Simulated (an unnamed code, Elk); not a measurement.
**Density of states of ZnAg**

```cif
data_structure
_symmetry_space_group_name_H-M 'P 1'
_symmetry_Int_Tables_number 1
_cell_length_a 3.1560
_cell_length_b 3.1560
_cell_length_c 3.1560
_cell_angle_alpha 90.000
_cell_angle_beta 90.000
_cell_angle_gamma 90.000
_cell_volume 31.43
loop_
_atom_site_label
_atom_site_type_symbol
_atom_site_fract_x
_atom_site_fract_y
_atom_site_fract_z
_atom_site_occupancy
Zn1 Zn 0.50000 0.50000 0.50000 1
Ag1 Ag 0.00000 0.00000 0.00000 1
```

The runs use the primitive cell with vectors (3.156, 0.000, 0.000), (0.000, 3.156, 0.000), (0.000, 0.000, 3.156) Å, to which the k mesh refers.

The cell is COD entry 9008800, as deposited and not checked against the literature; nothing was relaxed.

Computed with DFT, PBE, all-electron APW+lo, Dirac cores, scalar-relativistic bands in Elk 11.2.3 with local patches.

The runs use a Γ-centred 9×9×9 k mesh, Fermi–Dirac smearing of 0.0816 eV, R·Kmax = 8 on the mean sphere radius, lmax = 10, no spin polarisation; the unnamed code's LAPW agrees with Elk's plain run of this crystal in finding no gap (where the two part, Elk's levels and gaps are left out).

States per eV and cell, averaged over 0.4 eV, from -9.8 to 6.6 eV, with energies (bin centres) from the Fermi level; empty bins are left out. The partial columns, the largest 3 alone, are parts inside the muffin-tin spheres by angular momentum, or the part between the spheres (interstitial), summed over atoms of an element.

```json
{"E (eV)": "-9.7", "total": "0.01", "Zn d": "0.00", "Ag d": "0.00", "interstitial": "0.00"}
{"E (eV)": "-9.3", "total": "0.07", "Zn d": "0.00", "Ag d": "0.00", "interstitial": "0.03"}
{"E (eV)": "-8.9", "total": "0.16", "Zn d": "0.00", "Ag d": "0.00", "interstitial": "0.08"}
{"E (eV)": "-8.5", "total": "0.27", "Zn d": "0.03", "Ag d": "0.01", "interstitial": "0.12"}
{"E (eV)": "-8.1", "total": "2.10", "Zn d": "1.36", "Ag d": "0.16", "interstitial": "0.34"}
{"E (eV)": "-7.7", "total": "11.59", "Zn d": "9.57", "Ag d": "0.78", "interstitial": "0.88"}
{"E (eV)": "-7.4", "total": "10.95", "Zn d": "9.73", "Ag d": "0.49", "interstitial": "0.55"}
{"E (eV)": "-7.0", "total": "2.42", "Zn d": "1.91", "Ag d": "0.13", "interstitial": "0.22"}
{"E (eV)": "-6.6", "total": "1.73", "Zn d": "0.44", "Ag d": "0.61", "interstitial": "0.37"}
{"E (eV)": "-6.2", "total": "2.01", "Zn d": "0.46", "Ag d": "0.93", "interstitial": "0.35"}
{"E (eV)": "-5.8", "total": "2.40", "Zn d": "0.21", "Ag d": "1.77", "interstitial": "0.30"}
{"E (eV)": "-5.4", "total": "5.85", "Zn d": "0.51", "Ag d": "4.44", "interstitial": "0.65"}
{"E (eV)": "-5.0", "total": "5.31", "Zn d": "0.32", "Ag d": "4.39", "interstitial": "0.45"}
{"E (eV)": "-4.7", "total": "5.84", "Zn d": "0.31", "Ag d": "5.02", "interstitial": "0.38"}
{"E (eV)": "-4.3", "total": "3.17", "Zn d": "0.15", "Ag d": "2.70", "interstitial": "0.22"}
{"E (eV)": "-3.9", "total": "0.84", "Zn d": "0.03", "Ag d": "0.56", "interstitial": "0.13"}
{"E (eV)": "-3.5", "total": "0.45", "Zn d": "0.02", "Ag d": "0.20", "interstitial": "0.12"}
{"E (eV)": "-3.1", "total": "0.39", "Zn d": "0.02", "Ag d": "0.14", "interstitial": "0.12"}
{"E (eV)": "-2.7", "total": "0.35", "Zn d": "0.02", "Ag d": "0.11", "interstitial": "0.11"}
{"E (eV)": "-2.3", "total": "0.46", "Zn d": "0.02", "Ag d": "0.15", "interstitial": "0.15"}
{"E (eV)": "-2.0", "total": "0.54", "Zn d": "0.02", "Ag d": "0.17", "interstitial": "0.18"}
{"E (eV)": "-1.6", "total": "0.62", "Zn d": "0.02", "Ag d": "0.16", "interstitial": "0.22"}
{"E (eV)": "-1.2", "total": "0.71", "Zn d": "0.02", "Ag d": "0.15", "interstitial": "0.27"}
{"E (eV)": "-0.8", "total": "0.62", "Zn d": "0.02", "Ag d": "0.13", "interstitial": "0.24"}
{"E (eV)": "-0.4", "total": "0.57", "Zn d": "0.02", "Ag d": "0.11", "interstitial": "0.22"}
{"E (eV)": "0.0", "total": "0.53", "Zn d": "0.02", "Ag d": "0.09", "interstitial": "0.21"}
{"E (eV)": "0.4", "total": "0.48", "Zn d": "0.02", "Ag d": "0.08", "interstitial": "0.19"}
{"E (eV)": "0.7", "total": "0.42", "Zn d": "0.02", "Ag d": "0.07", "interstitial": "0.17"}
{"E (eV)": "1.1", "total": "0.37", "Zn d": "0.01", "Ag d": "0.05", "interstitial": "0.15"}
{"E (eV)": "1.5", "total": "0.40", "Zn d": "0.01", "Ag d": "0.06", "interstitial": "0.15"}
{"E (eV)": "1.9", "total": "0.48", "Zn d": "0.02", "Ag d": "0.08", "interstitial": "0.17"}
{"E (eV)": "2.3", "total": "0.62", "Zn d": "0.02", "Ag d": "0.10", "interstitial": "0.21"}
{"E (eV)": "2.7", "total": "0.76", "Zn d": "0.03", "Ag d": "0.10", "interstitial": "0.26"}
{"E (eV)": "3.1", "total": "0.79", "Zn d": "0.03", "Ag d": "0.09", "interstitial": "0.28"}
{"E (eV)": "3.4", "total": "0.76", "Zn d": "0.03", "Ag d": "0.08", "interstitial": "0.28"}
{"E (eV)": "3.8", "total": "0.78", "Zn d": "0.04", "Ag d": "0.08", "interstitial": "0.30"}
{"E (eV)": "4.2", "total": "0.80", "Zn d": "0.04", "Ag d": "0.07", "interstitial": "0.31"}
{"E (eV)": "4.6", "total": "0.76", "Zn d": "0.03", "Ag d": "0.07", "interstitial": "0.30"}
{"E (eV)": "5.0", "total": "0.73", "Zn d": "0.03", "Ag d": "0.06", "interstitial": "0.29"}
{"E (eV)": "5.4", "total": "0.82", "Zn d": "0.04", "Ag d": "0.08", "interstitial": "0.34"}
{"E (eV)": "5.8", "total": "0.81", "Zn d": "0.03", "Ag d": "0.08", "interstitial": "0.33"}
{"E (eV)": "6.1", "total": "0.77", "Zn d": "0.03", "Ag d": "0.07", "interstitial": "0.32"}
{"E (eV)": "6.5", "total": "0.88", "Zn d": "0.04", "Ag d": "0.08", "interstitial": "0.37"}
```

Task: Where is the centre of the filled Zn d states between -15 eV and the top of the filled states?

Result: -7.30 eV from the Fermi level.

Wall time with 2 atoms in the input: unnamed code, 16 s, on one thread (processor not recorded). Time covers all that its run computed. The unnamed code was a development build.
